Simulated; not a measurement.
CaGaSiH: quadrupole couplings from first principles

```yaml
crystal:
  lattice:
    - [4.09110, 0.00000, 0.00000]
    - [-2.04555, 3.54300, 0.00000]
    - [0.00000, 0.00000, 4.76280]
  atoms:
    - { symbol: Ca, position: [0.33333, 0.66667, 0.00000] }
    - { symbol: Ga, position: [0.00000, 0.00000, 0.55680] }
    - { symbol: Si, position: [0.66667, 0.33333, 0.43370] }
    - { symbol: H, position: [0.00000, 0.00000, 0.92500] }
```

Atom numbers follow the list: Ca1, Ga2, Si3, H4.

The cell is COD entry 4124017, as deposited and not checked against the literature; nothing was relaxed.

Methods: DFT, PBEsol, all-electron PAW with datasets made for the crystal, scalar-relativistic; DFT, PBEsol, PAW with the program's default frozen-core files, scalar-relativistic.

For the crystal-made all-electron datasets (AE datasets): a Γ-centred 8×8×6 k mesh, Fermi–Dirac smearing of 0.02 eV, cutoff 360 eV (chosen by the program for this cell), no spin polarisation. PAW takes a cutoff of 420 eV at this cell (files made with PBE, cores remade for this functional). The runs share mesh, smearing and spin set-up.

Vzz is the principal value of largest size of the traceless field-gradient tensor, in 10²¹ V/m², and η = (Vxx − Vyy)/Vzz with |Vzz| ≥ |Vyy| ≥ |Vxx|.

| site | site symmetry | Vzz (η), AE datasets | Vzz (η), PAW |
| --- | --- | --- | --- |
| Ca1 | 3m. | 1.45 (η = 0.00) | 1.45 (η = 0.00) |
| Ga2 | 3m. | 6.13 (η = 0.00) | 6.12 (η = 0.00) |
| Si3 | 3m. | -1.97 (η = 0.00) | -1.91 (η = 0.00) |
| H4 | 3m. | 0.30 (η = 0.00) | 0.31 (η = 0.00) |

The Cartesian tensor at Ga2 from AE datasets, in 10²¹ V/m²:

```
-3.07  0.00  0.00
 0.00 -3.07  0.00
 0.00  0.00  6.13
```

Cost: of two timed runs behind this (inputs of 4 atoms), the shorter took 46 s of wall time and the longer 47 s, on one thread of Arm Neoverse V2. Launch command: `dft run input.yaml --threads 1 --pin off --max-ram 4096MiB --backend cpu --events-out ev --progress --plain --runs-dir out`. The hosts were shared, and the program was a development build.
